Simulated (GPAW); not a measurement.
# GaP (F-43m) in GPAW: further runs

The runs below take GaP through relaxation of cell and atoms, single point, with revPBE, BLYP, PBE.

Program: GPAW 26.7.0. These are calculated values, not measurements. Logs are shortened: lines on timing, memory, paths and dates and some standing lists are left out, and cuts for length are marked. The log counts tension as positive stress, the text compression.

**Experimental background.**

“Stacking defects in GaP nanowires: Electronic structure and optical properties”, 2018, arxiv:1810.01194 quotes, for a bulk crystal of GaP at 10 K: band gap 2.34 eV (indirect).

How close the calculation comes is told below.

**1. The crystal as given**

It takes space group F-43m (No. 216, cubic). The conventional cell has a = 5.451 Å, b = 5.451 Å, c = 5.451 Å, α = 90.00°, β = 90.00°, γ = 90.00°. Ga (site symmetry -43m) has 4 P at 2.36 Å as nearest neighbours. P (site symmetry -43m) is surrounded by 4 Ga at 2.36 Å.

**2. Relaxation of cell and atoms, revPBE**

Contents of run.py:

```python
from ase.filters import FrechetCellFilter
from ase.io import read, write
from ase.optimize import BFGS
from gpaw import GPAW, PW

atoms = read('GaP.xyz')

calc = GPAW(mode=PW(600),
            xc='revPBE',
            kpts={'size': (8, 8, 8), 'gamma': True},
            occupations={'name': 'fermi-dirac', 'width': 0.05},
            nbands=11,
            convergence={'density': 1e-05, 'forces': 0.0001},
            maxiter=150,
            txt='gpaw.txt')
atoms.calc = calc
opt = BFGS(FrechetCellFilter(atoms), trajectory='relax.traj', logfile='-')
done = opt.run(fmax=0.01, steps=40)
calc.write('gs.gpw')
write('result.traj', atoms)
print('Converged:', done)
print('Cell:', atoms.cell.cellpar().round(4))
print('Volume:', round(atoms.get_volume(), 4))
print(atoms.get_scaled_positions().round(5))
```

Contents of GaP.xyz:

```xyz
2
Lattice="0.0000000000 2.7252500000 2.7252500000 2.7252500000 0.0000000000 2.7252500000 2.7252500000 2.7252500000 0.0000000000" Properties=species:S:1:pos:R:3 pbc="T T T"
Ga     0.0000000000      0.0000000000      0.0000000000
P      4.0878750000      4.0878750000      4.0878750000
```

Potentials or basis: the program's PAW data sets (release 1.2.1) made for this functional, pw.

Started as:

```bash
$ OMP_NUM_THREADS=1 python run.py
```

gpaw.txt:

```text
__  _  _
 | _ |_)|_||  |
 |__||  | ||/\| - 26.7.0

Input parameters:
  mode=PW(ecut=600.0),
  convergence={'density': 1e-05, 'forces': 0.0001},
  kpts=MonkhorstPack(size=(8, 8, 8), gamma=True),
  maxiter=150,
  nbands=11,
  occupations=Occupations(name='fermi-dirac', width=0.05),
  xc=XC(name='revPBE')

Diagonalizing LCAO Hamiltonian
Converting LCAO to pw mode

                    P

       Ga

Atoms  # Å, Bohr magnetons
|   | symbol |        x |        y |        z |    initial magnetic moments |
|---|--------|----------|----------|----------|-----------------------------|
| 0 |     Ga | 0.000000 | 0.000000 | 0.000000 | ( 0.0000,  0.0000,  0.0000) |
| 1 |      P | 4.087875 | 4.087875 | 4.087875 | ( 0.0000,  0.0000,  0.0000) |

Unit cell  # Å
| periodic |        x |        y |        z |  lengths |    angles |
|----------|----------|----------|----------|----------|-----------|
|      yes | 0.000000 | 2.725250 | 2.725250 | 3.854086 | 60.000000 |
|      yes | 2.725250 | 0.000000 | 2.725250 | 3.854086 | 60.000000 |
|      yes | 2.725250 | 2.725250 | 0.000000 | 3.854086 | 60.000000 |

Number of symmetries: 24
Symmetry operations  # r_c * U_cc + t_c -> r_c
|    | kind |            matrix            |
|----|------|------------------------------|
|  0 |  E   |  1, 0, 0,  0, 1, 0,  0, 0, 1 |
|  1 |  σ   |  1, 0, 0,  0, 0, 1,  0, 1, 0 |
|  2 |  σ   |  1, 0,-1,  0, 1,-1,  0, 0,-1 |
|  3 |  C3  |  1, 0,-1,  0, 0,-1,  0, 1,-1 |
|  4 |  C3  |  1,-1, 0,  0,-1, 1,  0,-1, 0 |
|  5 |  σ   |  1,-1, 0,  0,-1, 0,  0,-1, 1 |
|  6 |  σ   |  0, 1, 0,  1, 0, 0,  0, 0, 1 |
|  7 |  C3  |  0, 1, 0,  0, 0, 1,  1, 0, 0 |
|  8 |  C2  |  0, 1,-1,  1, 0,-1,  0, 0,-1 |
|  9 |  S4  |  0, 1,-1,  0, 0,-1,  1, 0,-1 |
| 10 |  C3  |  0, 0, 1,  1, 0, 0,  0, 1, 0 |
| 11 |  σ   |  0, 0, 1,  0, 1, 0,  1, 0, 0 |
| 12 |  S4  |  0, 0,-1,  1, 0,-1,  0, 1,-1 |
| 13 |  C3  |  0, 0,-1,  0, 1,-1,  1, 0,-1 |
[... 175 lines left out ...]
Eigenvalues  # (at kpt = [0.000, 0.000, 0.000])
| band index |      eig [eV] | occ [0-2] |
|------------|---------------|-----------|
|          0 |        -7.419 |     2.000 |
|          1 |         5.023 |     2.000 |
|          2 |         5.023 |     2.000 |
|          3 |         5.023 |     2.000 |
|          4 |         7.010 |     0.000 |
|          5 |         8.981 |     0.000 |
|          6 |         8.981 |     0.000 |
|          7 |         8.981 |     0.000 |
|          8 |        14.063 |     0.000 |
|          9 |        14.710 |     0.000 |
|         10 |        14.710 |     0.000 |

Gap: 1.734 eV
Transition (v -> c):
  (s=0, k=0, n=3, [0.00, 0.00, 0.00]) -> (s=0, k=12, n=4, [0.38, 0.38, 0.00])
Direct/indirect transitions are different
Direct gap: 1.986 eV
Transition at: (s=0, k=0, n=3, [0.00, 0.00, 0.00])

Stress tensor  # eV/Ang^3
|         x |         y |         z |
|-----------|-----------|-----------|
| -0.038123 |  0.000000 | -0.000000 |
|  0.000000 | -0.038123 | -0.000000 |
| -0.000000 | -0.000000 | -0.038123 |

Forces  # eV/Ang
|        x |       y |       z |
|----------|---------|---------|
|  0.00000 | 0.00000 | 0.00000 |  # Ga   0
| -0.00000 | 0.00000 | 0.00000 |  # P    1

Interpolating wave functions to new cell

                    P

       Ga

Atoms  # Å, Bohr magnetons
|   | symbol |        x |        y |        z |    initial magnetic moments |
|---|--------|----------|----------|----------|-----------------------------|
| 0 |     Ga | 0.000000 | 0.000000 | 0.000000 | ( 0.0000,  0.0000,  0.0000) |
| 1 |      P | 4.110468 | 4.110468 | 4.110468 | ( 0.0000,  0.0000,  0.0000) |

Unit cell  # Å
| periodic |         x |         y |        z |  lengths |    angles |
|----------|-----------|-----------|----------|----------|-----------|
|      yes | -0.000000 |  2.740312 | 2.740312 | 3.875386 | 60.000000 |
|      yes |  2.740312 | -0.000000 | 2.740312 | 3.875386 | 60.000000 |
|      yes |  2.740312 |  2.740312 | 0.000000 | 3.875386 | 60.000000 |

Number of symmetries: 24
Symmetry operations  # r_c * U_cc + t_c -> r_c
|    | kind |            matrix            |
|----|------|------------------------------|
|  0 |  E   |  1, 0, 0,  0, 1, 0,  0, 0, 1 |
|  1 |  σ   |  1, 0, 0,  0, 0, 1,  0, 1, 0 |
|  2 |  σ   |  1, 0,-1,  0, 1,-1,  0, 0,-1 |
|  3 |  C3  |  1, 0,-1,  0, 0,-1,  0, 1,-1 |
|  4 |  C3  |  1,-1, 0,  0,-1, 1,  0,-1, 0 |
|  5 |  σ   |  1,-1, 0,  0,-1, 0,  0,-1, 1 |
|  6 |  σ   |  0, 1, 0,  1, 0, 0,  0, 0, 1 |
|  7 |  C3  |  0, 1, 0,  0, 0, 1,  1, 0, 0 |
|  8 |  C2  |  0, 1,-1,  1, 0,-1,  0, 0,-1 |
|  9 |  S4  |  0, 1,-1,  0, 0,-1,  1, 0,-1 |
| 10 |  C3  |  0, 0, 1,  1, 0, 0,  0, 1, 0 |
| 11 |  σ   |  0, 0, 1,  0, 1, 0,  1, 0, 0 |
| 12 |  S4  |  0, 0,-1,  1, 0,-1,  0, 1,-1 |
| 13 |  C3  |  0, 0,-1,  0, 1,-1,  1, 0,-1 |
[... 174 lines left out ...]
Eigenvalues  # (at kpt = [0.000, 0.000, 0.000])
| band index |      eig [eV] | occ [0-2] |
|------------|---------------|-----------|
|          0 |        -7.468 |     2.000 |
|          1 |         4.851 |     2.000 |
|          2 |         4.851 |     2.000 |
|          3 |         4.851 |     2.000 |
|          4 |         6.699 |     0.000 |
|          5 |         8.811 |     0.000 |
|          6 |         8.811 |     0.000 |
|          7 |         8.811 |     0.000 |
|          8 |        13.820 |     0.000 |
|          9 |        14.516 |     0.000 |
|         10 |        14.516 |     0.000 |

Gap: 1.743 eV
Transition (v -> c):
  (s=0, k=0, n=3, [0.00, 0.00, 0.00]) -> (s=0, k=28, n=4, [0.50, 0.50, 0.50])
Direct/indirect transitions are different
Direct gap: 1.847 eV
Transition at: (s=0, k=0, n=3, [0.00, 0.00, 0.00])

Stress tensor  # eV/Ang^3
|         x |         y |         z |
|-----------|-----------|-----------|
| -0.027946 | -0.000000 |  0.000000 |
| -0.000000 | -0.027946 |  0.000000 |
|  0.000000 |  0.000000 | -0.027946 |

Forces  # eV/Ang
|        x |        y |        z |
|----------|----------|----------|
|  0.00000 | -0.00000 |  0.00000 |  # Ga   0
| -0.00000 | -0.00000 | -0.00000 |  # P    1

Interpolating wave functions to new cell

                    P

       Ga

Atoms  # Å, Bohr magnetons
|   | symbol |        x |         y |        z |    initial magnetic moments |
|---|--------|----------|-----------|----------|-----------------------------|
| 0 |     Ga | 0.000000 | -0.000000 | 0.000000 | ( 0.0000,  0.0000,  0.0000) |
| 1 |      P | 4.177291 |  4.177291 | 4.177291 | ( 0.0000,  0.0000,  0.0000) |

Unit cell  # Å
| periodic |         x |        y |         z |  lengths |    angles |
|----------|-----------|----------|-----------|----------|-----------|
|      yes | -0.000000 | 2.784861 |  2.784861 | 3.938388 | 60.000000 |
|      yes |  2.784861 | 0.000000 |  2.784861 | 3.938388 | 60.000000 |
|      yes |  2.784861 | 2.784861 | -0.000000 | 3.938388 | 60.000000 |

Number of symmetries: 24
Symmetry operations  # r_c * U_cc + t_c -> r_c
|    | kind |            matrix            |
|----|------|------------------------------|
|  0 |  E   |  1, 0, 0,  0, 1, 0,  0, 0, 1 |
|  1 |  σ   |  1, 0, 0,  0, 0, 1,  0, 1, 0 |
|  2 |  σ   |  1, 0,-1,  0, 1,-1,  0, 0,-1 |
|  3 |  C3  |  1, 0,-1,  0, 0,-1,  0, 1,-1 |
|  4 |  C3  |  1,-1, 0,  0,-1, 1,  0,-1, 0 |
|  5 |  σ   |  1,-1, 0,  0,-1, 0,  0,-1, 1 |
|  6 |  σ   |  0, 1, 0,  1, 0, 0,  0, 0, 1 |
|  7 |  C3  |  0, 1, 0,  0, 0, 1,  1, 0, 0 |
|  8 |  C2  |  0, 1,-1,  1, 0,-1,  0, 0,-1 |
|  9 |  S4  |  0, 1,-1,  0, 0,-1,  1, 0,-1 |
| 10 |  C3  |  0, 0, 1,  1, 0, 0,  0, 1, 0 |
| 11 |  σ   |  0, 0, 1,  0, 1, 0,  1, 0, 0 |
| 12 |  S4  |  0, 0,-1,  1, 0,-1,  0, 1,-1 |
| 13 |  C3  |  0, 0,-1,  0, 1,-1,  1, 0,-1 |
[... 175 lines left out ...]
Eigenvalues  # (at kpt = [0.000, 0.000, 0.000])
| band index |      eig [eV] | occ [0-2] |
|------------|---------------|-----------|
|          0 |        -7.610 |     2.000 |
|          1 |         4.365 |     2.000 |
|          2 |         4.365 |     2.000 |
|          3 |         4.365 |     2.000 |
|          4 |         5.812 |     0.000 |
|          5 |         8.326 |     0.000 |
|          6 |         8.326 |     0.000 |
|          7 |         8.326 |     0.000 |
|          8 |        13.132 |     0.000 |
|          9 |        13.965 |     0.000 |
|         10 |        13.965 |     0.000 |

Gap: 1.448 eV
Transition (v -> c):
  (s=0, k=0, n=3, [0.00, 0.00, 0.00]) -> (s=0, k=0, n=4, [0.00, 0.00, 0.00])
No difference between direct/indirect transitions

Stress tensor  # eV/Ang^3
|         x |         y |         z |
|-----------|-----------|-----------|
| -0.002115 |  0.000000 | -0.000000 |
|  0.000000 | -0.002115 |  0.000000 |
| -0.000000 |  0.000000 | -0.002115 |

Forces  # eV/Ang
|       x |        y |       z |
|---------|----------|---------|
| 0.00000 | -0.00000 | 0.00000 |  # Ga   0
| 0.00000 | -0.00000 | 0.00000 |  # P    1

Interpolating wave functions to new cell

                    P

       Ga

Atoms  # Å, Bohr magnetons
|   | symbol |        x |         y |        z |    initial magnetic moments |
|---|--------|----------|-----------|----------|-----------------------------|
| 0 |     Ga | 0.000000 | -0.000000 | 0.000000 | ( 0.0000,  0.0000,  0.0000) |
| 1 |      P | 4.183108 |  4.183108 | 4.183108 | ( 0.0000,  0.0000,  0.0000) |

Unit cell  # Å
| periodic |         x |         y |        z |  lengths |    angles |
|----------|-----------|-----------|----------|----------|-----------|
|      yes | -0.000000 |  2.788739 | 2.788739 | 3.943872 | 60.000000 |
|      yes |  2.788739 | -0.000000 | 2.788739 | 3.943872 | 60.000000 |
|      yes |  2.788739 |  2.788739 | 0.000000 | 3.943872 | 60.000000 |

Number of symmetries: 24
Symmetry operations  # r_c * U_cc + t_c -> r_c
|    | kind |            matrix            |
|----|------|------------------------------|
|  0 |  E   |  1, 0, 0,  0, 1, 0,  0, 0, 1 |
|  1 |  σ   |  1, 0, 0,  0, 0, 1,  0, 1, 0 |
|  2 |  σ   |  1, 0,-1,  0, 1,-1,  0, 0,-1 |
|  3 |  C3  |  1, 0,-1,  0, 0,-1,  0, 1,-1 |
|  4 |  C3  |  1,-1, 0,  0,-1, 1,  0,-1, 0 |
|  5 |  σ   |  1,-1, 0,  0,-1, 0,  0,-1, 1 |
|  6 |  σ   |  0, 1, 0,  1, 0, 0,  0, 0, 1 |
|  7 |  C3  |  0, 1, 0,  0, 0, 1,  1, 0, 0 |
|  8 |  C2  |  0, 1,-1,  1, 0,-1,  0, 0,-1 |
|  9 |  S4  |  0, 1,-1,  0, 0,-1,  1, 0,-1 |
| 10 |  C3  |  0, 0, 1,  1, 0, 0,  0, 1, 0 |
| 11 |  σ   |  0, 0, 1,  0, 1, 0,  1, 0, 0 |
| 12 |  S4  |  0, 0,-1,  1, 0,-1,  0, 1,-1 |
| 13 |  C3  |  0, 0,-1,  0, 1,-1,  1, 0,-1 |
[... 173 lines left out ...]
Eigenvalues  # (at kpt = [0.000, 0.000, 0.000])
| band index |      eig [eV] | occ [0-2] |
|------------|---------------|-----------|
|          0 |        -7.622 |     2.000 |
|          1 |         4.324 |     2.000 |
|          2 |         4.324 |     2.000 |
|          3 |         4.324 |     2.000 |
|          4 |         5.738 |     0.000 |
|          5 |         8.285 |     0.000 |
|          6 |         8.285 |     0.000 |
|          7 |         8.285 |     0.000 |
|          8 |        13.074 |     0.000 |
|          9 |        13.918 |     0.000 |
|         10 |        13.918 |     0.000 |

Gap: 1.414 eV
Transition (v -> c):
  (s=0, k=0, n=3, [0.00, 0.00, 0.00]) -> (s=0, k=0, n=4, [0.00, 0.00, 0.00])
No difference between direct/indirect transitions

Stress tensor  # eV/Ang^3
|         x |         y |         z |
|-----------|-----------|-----------|
| -0.000143 |  0.000000 |  0.000000 |
|  0.000000 | -0.000143 |  0.000000 |
|  0.000000 |  0.000000 | -0.000143 |

Forces  # eV/Ang
|        x |        y |        z |
|----------|----------|----------|
|  0.00000 |  0.00000 | -0.00000 |  # Ga   0
| -0.00000 | -0.00000 |  0.00000 |  # P    1

# Writing to gs.gpw (mode='')
```

It took 38 s on 1 thread of Arm Neoverse V1, shared host; peak memory 0.18 GiB.

Results:

- Free energy: -8.5006 eV
- Relaxed volume: 21.69 Å³/atom
- Relaxed cell: a = 3.944 Å, b = 3.944 Å, c = 3.944 Å, α = 60.00°, β = 60.00°, γ = 60.00°
- Space group after relaxing (to 0.05 Å): F-43m (No. 216)
- Energy gained by relaxing: 26.1 meV/atom
- Ionic steps: 4
- Pressure after relaxing: 0.0 GPa
- Band gap on the k mesh: 1.41 eV, direct

The path:
| step | energy change (eV) | largest force (eV/Å) | pressure (GPa) | volume (Å³) |
| --- | --- | --- | --- | --- |
| 1 | 0.0000 | 0.0000 | 6.11 | 40.48 |
| 2 | -0.0223 | 0.0000 | 4.48 | 41.16 |
| 3 | -0.0520 | 0.0000 | 0.34 | 43.20 |
| 4 | -0.0523 | 0.0000 | 0.02 | 43.38 |

Final structure:
```cif
data_structure
_symmetry_space_group_name_H-M 'P 1'
_symmetry_Int_Tables_number 1
_cell_length_a 3.9439
_cell_length_b 3.9439
_cell_length_c 3.9439
_cell_angle_alpha 60.000
_cell_angle_beta 60.000
_cell_angle_gamma 60.000
_cell_volume 43.38
loop_
_atom_site_label
_atom_site_type_symbol
_atom_site_fract_x
_atom_site_fract_y
_atom_site_fract_z
_atom_site_occupancy
Ga1 Ga 0.00000 0.00000 0.00000 1
P1 P 0.75000 0.75000 0.75000 1
```

Caveat: the data sets keep Ga 3d, Li 1s and Be 1s frozen, and some such compounds lay over 1.5 % in volume off other programs; the real-space grid changes only in steps as the cell moves. A k mesh can miss the band edges.

**3. Relaxation of cell and atoms, BLYP**

Contents of run.py:

```python
from ase.filters import FrechetCellFilter
from ase.io import read, write
from ase.optimize import FIRE
from gpaw import GPAW, PW, setup_paths

setup_paths.insert(0, '.')

atoms = read('POSCAR')

calc = GPAW(mode=PW(600),
            xc='BLYP',
            kpts={'size': (8, 8, 8), 'gamma': True},
            occupations={'name': 'fermi-dirac', 'width': 0.05},
            nbands=11,
            convergence={'density': 1e-05, 'forces': 0.0001},
            eigensolver='davidson',
            maxiter=150,
            txt='gpaw.txt')
atoms.calc = calc
opt = FIRE(FrechetCellFilter(atoms), trajectory='relax.traj', logfile='-')
done = opt.run(fmax=0.05, steps=40)
calc.write('gs.gpw')
write('result.traj', atoms)
print('Converged:', done)
print('Cell:', atoms.cell.cellpar().round(4))
print('Volume:', round(atoms.get_volume(), 4))
print(atoms.get_scaled_positions().round(5))
```

Contents of POSCAR:

```
GaP
1.0
    0.0000000000      2.7252500000      2.7252500000
    2.7252500000      0.0000000000      2.7252500000
    2.7252500000      2.7252500000      0.0000000000
Ga P
1 1
Direct
    0.0000000000      0.0000000000      0.0000000000
    0.7500000000      0.7500000000      0.7500000000
```

Potentials or basis: PAW data sets generated in the run's folder for this functional, pw.

Started as:

```bash
$ gpaw-setup -f BLYP Ga P
$ OMP_NUM_THREADS=1 python run.py
```

gpaw.txt:

```text
__  _  _
 | _ |_)|_||  |
 |__||  | ||/\| - 26.7.0

Input parameters:
  mode=PW(ecut=600.0),
  convergence={'density': 1e-05, 'forces': 0.0001},
  eigensolver=Davidson(niter=2),
  kpts=MonkhorstPack(size=(8, 8, 8), gamma=True),
  maxiter=150,
  nbands=11,
  occupations=Occupations(name='fermi-dirac', width=0.05),
  xc=XC(name='BLYP')

Diagonalizing LCAO Hamiltonian
Converting LCAO to pw mode

                    P

       Ga

Atoms  # Å, Bohr magnetons
|   | symbol |        x |        y |        z |    initial magnetic moments |
|---|--------|----------|----------|----------|-----------------------------|
| 0 |     Ga | 0.000000 | 0.000000 | 0.000000 | ( 0.0000,  0.0000,  0.0000) |
| 1 |      P | 4.087875 | 4.087875 | 4.087875 | ( 0.0000,  0.0000,  0.0000) |

Unit cell  # Å
| periodic |        x |        y |        z |  lengths |    angles |
|----------|----------|----------|----------|----------|-----------|
[... 2206 lines left out ...]
|  0 |  E   |  1, 0, 0,  0, 1, 0,  0, 0, 1 |
|  1 |  σ   |  1, 0, 0,  0, 0, 1,  0, 1, 0 |
|  2 |  σ   |  1, 0,-1,  0, 1,-1,  0, 0,-1 |
|  3 |  C3  |  1, 0,-1,  0, 0,-1,  0, 1,-1 |
|  4 |  C3  |  1,-1, 0,  0,-1, 1,  0,-1, 0 |
|  5 |  σ   |  1,-1, 0,  0,-1, 0,  0,-1, 1 |
|  6 |  σ   |  0, 1, 0,  1, 0, 0,  0, 0, 1 |
|  7 |  C3  |  0, 1, 0,  0, 0, 1,  1, 0, 0 |
|  8 |  C2  |  0, 1,-1,  1, 0,-1,  0, 0,-1 |
[... 198 lines left out ...]
Stress tensor  # eV/Ang^3
|         x |         y |         z |
|-----------|-----------|-----------|
|  0.004564 | -0.000000 | -0.000000 |
| -0.000000 |  0.004564 | -0.000000 |
| -0.000000 | -0.000000 |  0.004564 |

Forces  # eV/Ang
|        x |        y |       z |
|----------|----------|---------|
| -0.00000 | -0.00000 | 0.00000 |  # Ga   0
| -0.00000 | -0.00000 | 0.00000 |  # P    1

Interpolating wave functions to new cell

                    P
[... 465 lines left out ...]
Gap: 0.939 eV
Transition (v -> c):
  (s=0, k=0, n=3, [0.00, 0.00, 0.00]) -> (s=0, k=0, n=4, [0.00, 0.00, 0.00])
No difference between direct/indirect transitions

Stress tensor  # eV/Ang^3
|         x |        y |         z |
|-----------|----------|-----------|
|  0.001648 | 0.000000 | -0.000000 |
|  0.000000 | 0.001648 |  0.000000 |
| -0.000000 | 0.000000 |  0.001648 |

Forces  # eV/Ang
|        x |        y |        z |
|----------|----------|----------|
| -0.00000 | -0.00000 | -0.00000 |  # Ga   0
|  0.00000 |  0.00000 |  0.00000 |  # P    1

# Writing to gs.gpw (mode='')
```

stdout:

```text
Step          Energy          fmax
FIRE:    0       -7.623660        1.017173
FIRE:    1       -7.652010        0.837164
FIRE:    2       -7.689970        0.526874
FIRE:    3       -7.714493        0.161168
FIRE:    4       -7.713287        0.190450
FIRE:    5       -7.713552        0.184219
FIRE:    6       -7.714048        0.171929
FIRE:    7       -7.714705        0.153901
FIRE:    8       -7.715441        0.130637
FIRE:    9       -7.716158        0.102801
FIRE:   10       -7.716754        0.071209
FIRE:   11       -7.717148        0.036844
Converged: True
Cell: [ 3.9844  3.9844  3.9844 60.     60.     60.    ]
Volume: 44.7267
[[0.   0.   0.  ]
 [0.75 0.75 0.75]]
```

It took 1.7 min on 1 thread of Arm Neoverse V1, shared host; peak memory 0.25 GiB.

Results:

| Property | Result |
| --- | --- |
| Free energy | -7.7171 eV |
| Relaxed volume | 22.36 Å³/atom |
| Relaxed cell | a = 3.984 Å, b = 3.984 Å, c = 3.984 Å, α = 60.00°, β = 60.00°, γ = 60.00° |
| Space group after relaxing (to 0.05 Å) | F-43m (No. 216) |
| Energy gained by relaxing | 46.7 meV/atom |
| Ionic steps | 12 |
| Pressure after relaxing | -0.3 GPa |
| Band gap on the k mesh | 0.94 eV, direct |

The path:
```csv
step,energy change (eV),largest force (eV/Å),pressure (GPa),volume (Å³)
1,0.0000,0.0000,8.05,40.48
2,-0.0283,0.0000,6.53,41.10
3,-0.0663,0.0000,3.99,42.26
4,-0.0908,0.0000,1.18,43.80
5,-0.0896,0.0000,-1.34,45.50
6,-0.0899,0.0000,-1.30,45.47
7,-0.0904,0.0000,-1.21,45.41
8,-0.0910,0.0000,-1.09,45.31
9,-0.0918,0.0000,-0.93,45.19
10,-0.0925,0.0000,-0.73,45.05
11,-0.0931,0.0000,-0.51,44.90
12,-0.0935,0.0000,-0.26,44.73
```

Final structure:
```
Ga P
1.0
     0.00000    2.81738    2.81738
     2.81738    0.00000    2.81738
     2.81738    2.81738    0.00000
Ga P
1 1
Direct
  0.00000 0.00000 0.00000
  0.75000 0.75000 0.75000
```

Caveat: the data sets keep Ga 3d, Li 1s and Be 1s frozen, and some such compounds lay over 1.5 % in volume off other programs; the real-space grid changes only in steps as the cell moves; the volume moved by +10 % from the deposited cell, more than functionals usually miss. BLYP gives volumes clearly too large for solids.

(Part 1 of 2 ends here.)
